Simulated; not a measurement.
## All-electron card of ZrBr

```
Zr Br
1.0
     1.75155    1.01126    9.35700
    -1.75155    1.01126    9.35700
     0.00000   -2.02252    9.35700
Zr Br
2 2
Direct
  0.20920 0.20920 0.20920
  0.79080 0.79080 0.79080
  0.39170 0.39170 0.39170
  0.60830 0.60830 0.60830
```

Atom numbers follow the list: Zr1, Zr2, Br3, Br4.

The cell is COD entry 4343762, as deposited and not checked against the literature; nothing was relaxed.

Levels of theory: DFT, PBE, all-electron LAPW, scalar-relativistic; DFT, PBE, PAW with the program's default frozen-core files, scalar-relativistic.

For LAPW: a Γ-centred 10×10×10 k mesh, Fermi–Dirac smearing of 0.02 eV, basis error target 0.5 meV/atom, no spin polarisation. PAW takes a cutoff of 420 eV at this cell. The runs share mesh, smearing and spin set-up. Values come from LAPW unless marked.

```yaml
Pressure_at_this_cell: 2.33 GPa
Band_gap: none at this level of theory (metallic, semimetallic, or a small gap that the functional closes)
Stress_xx_yy_zz_compression_positive: 2.23, 2.23, 2.55 GPa
Largest_force: 0.636 eV/Å on Zr1
Density_of_states_at_the_Fermi_level_0.2_eV_bin: 0.64 states/eV per cell
Löwdin_charges_with_0.27_e_of_the_cell_spilling_out_of_the_atomic_basis_so_their_sizes_and_signs_hang_on_that_basis: Zr1 0.27, Br3 -0.13 e
Bader_charges_from_the_PAW_run: Zr1 +0.65, Br3 -0.65 e
Volume_per_atom: 167.8 bohr³
```

Of two timed runs behind this (inputs of 4 atoms), the shorter needed 32 s of wall time and the longer 1.8 min, on one thread (processor not recorded). Launch command: `dft run input.yaml --threads 1 --pin off --max-ram 3072MiB --backend cpu --events-out ev --progress --plain --runs-dir out`. The program was a development build.
